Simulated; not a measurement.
## One run on GdCoC2 (Amm2): exchange couplings and spin waves by the force theorem

Method: DFT, PBE, PAW with the program's default frozen-core files, scalar-relativistic.

Command: `dft run input.yaml --threads 2 --pin off --max-ram 6144MiB --backend cpu --events-out ev --progress --plain --runs-dir out`

```yaml
crystal:
  lattice:
    - [3.64299258, 0.0, 0.0]
    - [0.0, 2.241891455, 3.00195004]
    - [0.0, -2.241891455, 3.00195004]
  atoms:
    - { symbol: Gd, position: [0.0, 0.00388472, 0.00388472], spin: -6.9 }
    - { symbol: Co, position: [0.5, 0.38828412, 0.38828412] }
    - { symbol: C, position: [0.5, 0.84968538, 0.54313322] }
    - { symbol: C, position: [0.5, 0.54313322, 0.84968538] }
magnetization:
  spin_polarized: true
kpoints:
  mp_grid: { grid: [8, 8, 8] }
  band_path:
    path:
      - [0.0, 0.0, 0.0]
      - [0.0, 0.5, 0.5]
      - [0.0, 0.6105680659, 0.3894319341]
      - [0.0, 0.3894319341, -0.3894319341]
      - [0.0, 0.0, 0.0]
      - [0.5, 0.0, 0.0]
      - [0.5, 0.3894319341, -0.3894319341]
      - [0.5, 0.6105680659, 0.3894319341]
      - [0.5, 0.5, 0.5]
    npoints: 8
scf:
  occupations: { method: fermi_dirac, width: 0.05 }
hamiltonian:
  xc: pbe
  pseudopotentials: { kind: paw }
output:
  eigenvalues: false
  eigenstates:
    nscf_kmesh: { grid: [8, 8, 8] }
    top_band: c47
    exchange_couplings: { magnetic: [{ species: Gd }] }
  write_density: true
  write_potential: true
  elf: true
  volumetric_format: npy
```

The program prints:

```
settings of this run that can trade accuracy for cost: output.eigenvalues: false. Do not mix this run's numbers with those of runs without the same settings; the input reference describes each key
Engine: dft
Pseudopotentials: kind: paw
Pseudopotential: Gd, paw, valence charge 18, recommended cutoff 420 eV (normal), Gd.paw
Pseudopotential: Co, paw, valence charge 17, recommended cutoff 420 eV (normal), Co.paw
Pseudopotential: C, paw, valence charge 4, recommended cutoff 420 eV (normal), C.paw
Functional definition: PBE
  parameter kappa = 0.804
  parameter beta = 0.06672455060314922
  exchange = pbe_x(kappa = kappa, mu = beta*pi^2/3)
  correlation = pbe_c(beta = beta)
Crystal: 4 atoms, lattice volume = 49.035 Å³
Basis set: ecut = 420 eV, 977 PW (Γ)
Bands: 30, of which v1, the nominal top of the filled ones, is band 22 counted from 1 (21 counted from 0)
Symmetry: 4 space group operations
Space group: Amm2 (ITA 38), of the structure as read, at distance tolerance 3.7e-5 Å
Magnetic group: BNS 38.187 (UNI 285), of the structure as read, at distance tolerance 3.7e-5 Å
k-points: 105 of 512 (time reversal used)
Non-local potential: Gd, projectors of the file, l = 0: 3, l = 1: 2, l = 2: 2, l = 3: 3
Non-local potential: Co, projectors of the file, l = 0: 3, l = 1: 2, l = 2: 3, l = 3: 1
Non-local potential: C, projectors of the file, l = 0: 2, l = 1: 2, l = 2: 1
PAW form: soft (Blöchl's): semilocal exchange-correlation on the pseudo side does not see the compensation charge
PAW one-centre angular grid: Gd, 590 points (default); XC on 64 Gauss nodes
PAW one-centre angular grid: Co, 590 points (default); XC on 64 Gauss nodes
PAW one-centre angular grid: C, 110 points (default); XC on 64 Gauss nodes
Initial density: superposition of atomic densities (chi_scale 0.1, normalization cell, long waves kept (reshape's long-wave potential 0.00 eV rms))
Starting moments: Σ|m| = 6.9 μB on 1 of 4 sites
Initial wavefunctions: pseudopotential atomic-orbital guess
Functional: x = pbe(κ = 0.804, μ = 0.2195149727645171), c = pbe(β = 0.06672455060314922)
SCF iter   1: F=—  HF=-14964.356648 eV  |F-HF|=—  |Δ(HF+E_count)|=         —  Δρ=1.18e-1 (↑1.18e-1 ↓1.02e-1)  dr2=1.76e1  dr2_m=1.24e-1  M=-6.922 μB ∫|m|=6.975 μB  β_m=0.30  ethr=3.10e-3  ⟨swp⟩=5.8  Hψ=22843  notcnv=0
Mixer restart at iter 1: flushing history
preconditioner: auto → Kerker (q_TF=auto, 2.669 Å⁻¹)  [metal: Δε(μ)=0.015 eV  Ē_g=10.071 eV  σ=0.050 eV  W_gap=0.07  n_scr=16 (ndim 8)  ℏωp=30.5 eV  f_vac=0.000  D(μ)=2.07/eV (n_scr^D=20)]
[...]
SCF iter  13: F=—  HF=-14961.570593 eV  |F-HF|=—  |Δ(HF+E_count)|=   3.71e-8  Δρ=1.36e-5 (↑1.25e-5 ↓1.36e-5)  dr2=1.84e-7  dr2_m=4.93e-10  M=-6.980 μB ∫|m|=7.081 μB  β_m=0.85  ethr=1.60e-9  ⟨swp⟩=2.2  Hψ=8857  notcnv=0  defer=94
SCF iter  14: F=—  HF=-14961.570593 eV  |F-HF|=—  |Δ(HF+E_count)|=   8.30e-9  Δρ=5.38e-6 (↑4.99e-6 ↓5.38e-6)  dr2=3.21e-8  dr2_m=5.63e-11  M=-6.980 μB ∫|m|=7.081 μB  β_m=0.93  ethr=4.29e-10  ⟨swp⟩=2.0  Hψ=7193  notcnv=0  defer=94
SCF iter  15: F=-14961.570593 eV  HF=-14961.570593 eV  |F-HF|=6.43e-9  |Δ(HF+E_count)|=  6.91e-11  Δρ=2.24e-6 (↑1.95e-6 ↓2.24e-6)  dr2=6.35e-9  dr2_m=2.79e-11  M=-6.980 μB ∫|m|=7.081 μB  ethr=7.46e-11  ⟨swp⟩=3.7  Hψ=17173  notcnv=0
SCF 1 converged in 15 iterations: F = -14961.570593 eV  dr2 = 6.35e-9
  greatest PAW one-centre occupation: 1.000 electrons in one spin orbital (limit 2), on the Co atom at site 1 (counted from 0), in its partial waves of l = 0
NSCF: frozen V_eff on 65 k-points
NSCF: frozen V_eff on 105 k-points
Exchange couplings: 0 of 2 parts done
Exchange couplings: 1 of 2 parts done
Exchange couplings: 0 of 5 parts done
Exchange couplings: 1 of 5 parts done
Exchange couplings: 2 of 5 parts done
Exchange couplings: 3 of 5 parts done
Exchange couplings: 4 of 5 parts done
SCF converged after 15 iterations
Magnetization: -6.9804 μB (18.0098 up, 24.9902 down)
Absolute magnetization: 7.0913 μB (∫|ρ↑−ρ↓|, with the PAW one-centre terms)
Spin contamination: 0.0818 ħ² per cell (⟨S²⟩ above its minimum at these occupations)
Per-site moments (μB) at R_I (Å): [(-6.860641739559637, 1.0968807837779309), (0.0018401005049642084, 0.7981621290707921), (0.008355506577304033, 0.5669867511130293), (0.008355506577304021, 0.5669867511130293)]
Free energy (F): -14961.570593 eV
Harris-Foulkes:  -14961.570593 eV  (|F-HF|=6.43e-9)
Internal energy: -14961.558562 eV  (E = F + TS)
E sigma→0 (E₀):  -14961.564578 eV
Entropy (-TS):   -0.012032 eV (-3.008 meV/atom)
Fermi energy:    15.374195 eV
--- Per-component energies (eV) ---
  E_band       = -208.297488
  E_kinetic    = 1040.249961
  E_local      = -5456.113849  (includes V_loc(G=0)·N_el)
  E_nonlocal   = 795.968158
  E_hartree    = 2298.856413
  E_xc         = -491.172419
  E_vxc        = -581.000364  (∫ρ·V_xc dr)
  E_paw        = -8162.204085  (= ΣΔE_a)
  E_vpaw       = -605.107824  (= ΣTr[D̂ρ^β])
  E_aug_tail   = 0.000095  (compensation charges beyond the density's cutoff)
  E_ewald      = -4987.142836
  E_smearing   = -0.012032  (= −TS)
  E_closure    = 0.000000  (closes the sum)
  Σ components = -14961.570593   (vs F -14961.570593, Δ=0.00e0)
--- Band table (eV; the first three rows and the last of 210) ---
  k-point 0 ↑: bands = ["-79.4101", "-42.8496", "-42.7973", "-42.4958", "-26.1265", "-4.3626", "-4.3409", "-4.3270", "0.0138", "7.4997", "9.2776", "10.7515", "11.8404", "12.6194", "13.7717", "14.0757", "14.1266", "15.2976", "16.1161", "16.4135", "16.4205", "16.6262", "16.6371", "16.7013", "16.8098", "16.9127", "17.5217", "18.2619", "20.1072", "20.3441"]
  k-point 1 ↑: bands = ["-79.4100", "-42.8497", "-42.7974", "-42.4958", "-26.1233", "-4.4409", "-4.3386", "-4.3322", "0.1285", "7.3343", "9.3651", "10.9366", "11.6846", "12.7345", "13.7979", "13.8053", "14.0651", "15.1367", "16.1540", "16.4069", "16.5280", "16.6185", "16.6361", "16.7186", "16.7963", "16.8645", "17.7954", "18.2805", "20.1436", "20.3036"]
  k-point 2 ↑: bands = ["-79.4100", "-42.8500", "-42.7976", "-42.4958", "-26.1157", "-4.6442", "-4.3376", "-4.3112", "0.3990", "6.9793", "9.6192", "11.2568", "11.3356", "12.9673", "13.1736", "13.8321", "14.0990", "14.9399", "16.2210", "16.4254", "16.5566", "16.5988", "16.6462", "16.7613", "16.7644", "16.8351", "18.2438", "18.3094", "20.2397", "20.4279"]
  k-point 104 ↓: bands = ["-79.4097", "-42.8466", "-42.7829", "-42.5148", "-29.1072", "-6.8836", "-6.8277", "-6.6855", "0.6727", "7.5587", "8.5879", "10.1245", "10.9404", "11.3387", "11.3981", "11.4024", "11.4047", "11.4233", "11.4496", "11.4664", "12.6400", "13.3090", "14.4544", "14.5618", "14.7615", "15.4144", "18.0993", "20.5870", "20.9571", "21.3266"]
settings of this run that can trade accuracy for cost: output.eigenvalues: false. Do not mix this run's numbers with those of runs without the same settings; the input reference describes each key
```

exchange_couplings.tsv:

```
# site	partner	cell_1	cell_2	cell_3	displacement_x_ang	displacement_y_ang	displacement_z_ang	distance_ang	coupling_mev
# format = dft-exchange-couplings/3
# nscf_kmesh_grid = 8 8 8
# n_bands = 69
# mesh_fermi_ev = 15.374
# occupation_method = fermi_dirac
# smearing_width_ev = 0.05
# xc_rung = gga
# a1_ang = 3.643 0 0
# a2_ang = 0 2.2419 3.002
# a3_ang = 0 -2.2419 3.002
# atom = 0 Gd magnetic 0 0.0038847 0.0038847 -6.9665 18.195 0.20171 -
# atom = 1 Co relaxed 0.5 0.38828 0.38828 -0.0064173 0.003389 0.00015401 -
# atom = 2 C relaxed 0.5 0.84969 0.54313 -0.0025368 0.0030353 0.00013376 -
# atom = 3 C relaxed 0.5 0.54313 0.84969 -0.0025368 0.0030353 0.00013376 -
# moments = constrained
# kernel_scale = 1
# constrained_moments_mub = -6.8618
# turning_moments_mub = -6.978
# rigid_open_turn_ev = 0.0020463
# field_residual = 0.00034833
# moved_by_upper_bands = 0.090121
# mean_field_moved_by_upper_bands = 0.0079069
# mean_field_temperature_k = 24.306
# mean_field_q_frac = 0 0 0
# no_ordering_temperature = unstable_interpolation
# no_stiffness = unsettled
# whole_within_ang = 14.572
0	0	-1	0	0	-3.643	0	0	3.643	0.56521
0	0	1	0	0	3.643	0	0	3.643	0.56521
0	0	0	-1	0	0	-2.2419	-3.002	3.7467	0.12595
0	0	0	0	-1	0	2.2419	-3.002	3.7467	0.12595
0	0	0	0	1	0	-2.2419	3.002	3.7467	0.12595
0	0	0	1	0	0	2.2419	3.002	3.7467	0.12595
0	0	0	-1	1	0	-4.4838	0	4.4838	0.14047
0	0	0	1	-1	0	4.4838	0	4.4838	0.14047
0	0	-1	-1	0	-3.643	-2.2419	-3.002	5.2258	0.1799
0	0	-1	0	-1	-3.643	2.2419	-3.002	5.2258	0.1799
0	0	-1	0	1	-3.643	-2.2419	3.002	5.2258	0.1799
0	0	-1	1	0	-3.643	2.2419	3.002	5.2258	0.1799
0	0	1	-1	0	3.643	-2.2419	-3.002	5.2258	0.1799
0	0	1	0	-1	3.643	2.2419	-3.002	5.2258	0.1799
0	0	1	0	1	3.643	-2.2419	3.002	5.2258	0.1799
0	0	1	1	0	3.643	2.2419	3.002	5.2258	0.1799
0	0	-1	-1	1	-3.643	-4.4838	0	5.7772	0.13026
[...]
```

magnon_bands.tsv:

```
# distance_inv_ang	q_1	q_2	q_3	is_on_mesh	least_cost_mev	mode	energy_mev	sense
# format = dft-magnon-bands/1
# nscf_kmesh_grid = 8 8 8
# whole_turn_by_bands_mev = 101.06
# magnetic_atoms = 0
# least_rotation_mev = 0.11962
# least_rotation_q_frac = 0 0 0.125
# least_rotation_pattern = 1 0
0	0	0	0	1	0	1	0	-1
0.13081	0	0.0625	0.0625	0	0.038063	1	0.021819	-1
0.26163	0	0.125	0.125	1	0.21476	1	0.12311	-1
0.39244	0	0.1875	0.1875	0	0.84194	1	0.48262	-1
0.52326	0	0.25	0.25	1	1.9417	1	1.113	-1
0.65407	0	0.3125	0.3125	0	2.7958	1	1.6026	-1
0.78489	0	0.375	0.375	1	2.9478	1	1.6897	-1
0.9157	0	0.4375	0.4375	0	2.7383	1	1.5697	-1
1.0465	0	0.5	0.5	1	2.6198	1	1.5017	-1
1.0853	0	0.51382	0.48618	0	2.6367	1	1.5114	-1
1.124	0	0.52764	0.47236	0	2.684	1	1.5385	-1
1.1627	0	0.54146	0.45854	0	2.7526	1	1.5779	-1
1.2015	0	0.55528	0.44472	0	2.8301	1	1.6223	-1
1.2402	0	0.56911	0.43089	0	2.9038	1	1.6646	-1
1.2789	0	0.58293	0.41707	0	2.9638	1	1.6989	-1
1.3177	0	0.59675	0.40325	0	3.0047	1	1.7224	-1
1.3564	0	0.61057	0.38943	0	3.0264	1	1.7348	-1
1.5197	0	0.58293	0.29207	0	3.1081	1	1.7817	-1
1.6829	0	0.55528	0.19472	0	3.1389	1	1.7993	-1
1.8462	0	0.52764	0.097358	0	2.8642	1	1.6419	-1
2.0095	0	0.5	0	1	2.6401	1	1.5134	-1
2.1727	0	0.47236	-0.097358	0	2.8642	1	1.6419	-1
2.336	0	0.44472	-0.19472	0	3.1389	1	1.7993	-1
2.4993	0	0.41707	-0.29207	0	3.1081	1	1.7817	-1
2.6625	0	0.38943	-0.38943	0	3.0264	1	1.7348	-1
2.799	0	0.34075	-0.34075	0	3.0243	1	1.7336	-1
2.9354	0	0.29207	-0.29207	0	3.0136	1	1.7275	-1
3.0718	0	0.24339	-0.24339	0	2.7891	1	1.5988	-1
3.2083	0	0.19472	-0.19472	0	2.026	1	1.1613	-1
3.3447	0	0.14604	-0.14604	0	0.93777	1	0.53756	-1
3.4811	0	0.097358	-0.097358	0	0.19731	1	0.1131	-1
3.6175	0	0.048679	-0.048679	0	0.00058912	1	0.0003377	-1
3.754	0	0	0	1	0	1	0	-1
3.8618	0.0625	0	0	0	0.11544	1	0.066174	-1
3.9696	0.125	0	0	1	0.45406	1	0.26028	-1
4.0774	0.1875	0	0	0	1.0404	1	0.59638	-1
4.1852	0.25	0	0	1	1.9262	1	1.1041	-1
[...]
```

In the table E = −Σ J e_i·e_j over ordered pairs, so positive J favours parallel moments; the file's long notes are left out. Convergence in k wasn't tested.

Site moments (μB): Gd1 -6.86, Co2 0.00, C3 0.01, C4 0.01. Cell moment -6.98 μB.

The magnetic group in the log treats spin as a scalar label, without spin–orbit coupling.

Without U a semilocal functional puts the f levels too near the Fermi level, which can change moments and the order of magnetic states; site and cell moments are spin moments. Spin–orbit coupling is left out although heavy atoms are present. With open f shells a run can end in a state that isn't the lowest. The magnetic state is the one that this cell and start allow. It needn't be the compound's measured order, which may need a larger cell or be absent.

It took 7.8 min on 2 threads of Arm Neoverse V2, on a shared host, peak memory 1.7 GiB.
